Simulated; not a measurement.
Crystal: TiAu.

```
Au Ti
1.0
     3.25400    0.00000    0.00000
     0.00000    3.25400    0.00000
     0.00000    0.00000    3.25400
Au Ti
1 1
Cartesian
  0.0000 0.0000 0.0000
  1.6270 1.6270 1.6270
```

Measurements of this composition are mostly on another form, of space group No. 51.

Base run:

* Program: an electronic-structure code
* Functional: PBEsol
* Potentials or basis: built-in PAW
* Cutoff: 420 eV (not typed: the program's choice for these potentials)
* k mesh: 8 × 8 × 8
* Occupations: fermi-dirac, width 0.05 eV
* Spin: spin-orbit coupling, no magnetisation

Its results: band gap on the k mesh none (metal or under the smearing width); pressure -5.8 GPa.

Task: The run is repeated on the same cell with these changes: spin from spin-orbit coupling, no magnetisation to no spin polarisation; potential files from those of the base run to others of the same set. What comes out?

Result: Band gap on the k mesh none (metal or under the smearing width); pressure -5.0 GPa.

Caveats: the PAW data sets come from PBE, with cores solved anew for the run's functional, which leaves a small shift of forces and pressure; spin-orbit coupling is left out, which moves the levels of the heavy elements (some runs).

Wall time of the runs with 2 atoms in the input: PBEsol band structure, 1.7 s; PBEsol band structure with spin-orbit coupling, 8 s. They ran on 2 threads of Intel Xeon Platinum 8488C (Sapphire Rapids). Each time covers all that its run computed. The hosts were shared, so the times are rough. The program was a development build.
